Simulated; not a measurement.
The system is Si.

```
Si
1.0
     2.62054    0.00000    0.00000
    -1.31027    2.26946    0.00000
     0.00000    0.00000    2.46635
Si
1
Direct
  0.00000 0.00000 0.00000
```

This isn't the form of Si at room conditions, which is diamond.

| Property | Result |
| --- | --- |
| Program | unnamed code |
| Task | relaxation of cell and atoms |
| Functional | revPBE |
| Potentials or basis | built-in PAW |
| Cutoff | 420 eV (not typed: the program's choice for these potentials) |
| k mesh | 12 × 12 × 11 |
| Occupations | fermi-dirac, width 0.05 eV |
| Spin | no spin polarisation |

At the start: volume 14.67 Å³/atom.

Q: Where does the relaxation end?

A: It ends after 5 steps and the volume is 15.20 Å³/atom (+3.6 %); space group P6/mmm (No. 191, to 0.05 Å).

Step by step:
```tsv
step	energy change (eV)	largest force (eV/Å)	volume (Å³)
1	0.0000	0.0000	14.67
2	-0.0076	0.0000	15.06
3	-0.0081	0.0000	15.19
4	-0.0081	0.0000	15.20
5	-0.0082	0.0000	15.20
```

Final structure:
```xyz
1
Lattice="2.6422 0.0000 0.0000 -1.3211 2.2882 0.0000 0.0000 0.0000 2.5134" Properties=species:S:1:pos:R:3 pbc="T T T"
Si    0.0000    0.0000    0.0000
```

Caveat: the plane-wave basis is chosen anew once the cell has moved, so the energies of steps on either side of that aren't comparable; the PAW data sets come from PBE, with cores solved anew for the run's functional, which leaves a small shift of forces and pressure.

Timing: the revPBE cell relaxation behind this took 2.9 s of wall time on 2 threads of Arm Neoverse V1, with a peak memory of 0.27 GiB. The command was `dft run input.yaml --threads 2 --pin off --max-ram 5632MiB --backend cpu --events-out ev --progress --plain --runs-dir out`. The host was shared, so the time is rough. The program was a development build.
